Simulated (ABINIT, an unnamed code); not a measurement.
Given: the input of a run of ABINIT 10.8.3 (patched build) on BiO. Atoms were shifted at random by some hundredths of an Å from the given cell, which wasn't relaxed again for these runs. The cell comes from a database or a generator and needn't be the stable form of this composition.

File run.abi:

```
pp_dirpath "./"
pseudos "Bi.GGA_PBE-JTH.xml, O.GGA_PBE-JTH.xml"

acell 3.8835201396 3.8835201396 3.8835201396 Angstrom
rprim
     0.5149705604     0.2973183917     0.8039944626
    -0.5149705604     0.2973183917     0.8039944626
     0.0000000000    -0.5946367834     0.8039944626
ntypat 2
znucl 83 8
natom 2
typat 1 2
xcart
    -0.0024867534     0.0738199719     0.1317370272
    -0.0132085155     0.0490918523     4.7422084589
chkprim 0
chksymtnons 0
tolsym 1.0e-6

ecut 23.0
pawecutdg 45.0
pawxcdev 0

kptopt 1
ngkpt 8 8 8
nshiftk 1
shiftk 0.0 0.0 0.0

ixc 11

nband 15
occopt 3
tsmear 0.00183747

nstep 100
tolvrs 1.0e-9

iomode 3
prtwf 0
prtden 0
prteig 0
prtebands 0
enunit 2
```

Potentials or basis: JTH PAW PBE v2.0.

Launch:

```sh
$ abinit run.abi > log 2>&1
```

**Question.** Translate it to the unnamed code. Potentials or basis there: unnamed-code PAW (earlier soft set), cutoff 420 eV.

**Answer.** As run (cutoffs and basis follow the program's own potentials, and thresholds, step limits or extra output files can differ):

The input input.yaml:

```yaml
crystal:
  lattice:
    - [1.9998985427, 1.154641962, 3.1223286876]
    - [-1.9998985427, 1.154641962, 3.1223286876]
    - [0.0, -2.309283924, 3.1223286876]
  atoms:
    - { symbol: Bi, position: [0.012752, 0.01341, -0.003835] }
    - { symbol: O, position: [0.269908, 0.273403, 0.260406] }
hamiltonian:
  xc: pbe
  pseudopotentials: { kind: paw, paw: { folder: soft_1 } }
kpoints:
  mp_grid: { grid: [8, 8, 8] }
scf:
  occupations: { method: fermi_dirac, width: 0.05 }
output:
  forces: true
  stress: true
  eigenvalues: true
```

Potentials or basis: unnamed-code PAW soft_1.

The run is started by

```console
$ dft run input.yaml --threads 1 --pin off --max-ram 3584MiB --backend cpu --events-out ev --progress --plain --runs-dir out
```

Both were run:

|  | ABINIT | unnamed code |
| --- | --- | --- |
| Pressure | 0.1 GPa | 0.4 GPa |
| Energy over the undisturbed cell | 0.1 meV/atom | 0.1 meV/atom |

The unnamed code's pressure holds a Pulay term of +0.16 GPa for its cutoff of 420 eV, which the other run lacks.

Where the unnamed code's input types no cutoff or centring, it takes its own default and a Γ-centred mesh.

Pressure is positive in compression.

Wall times with 2 atoms in the input: PBE single point in the unnamed code, 8.5 s on one thread of Intel Xeon at 2.3 GHz. The times give a sense of scale. The hosts were shared with other jobs. The unnamed code was a development build.
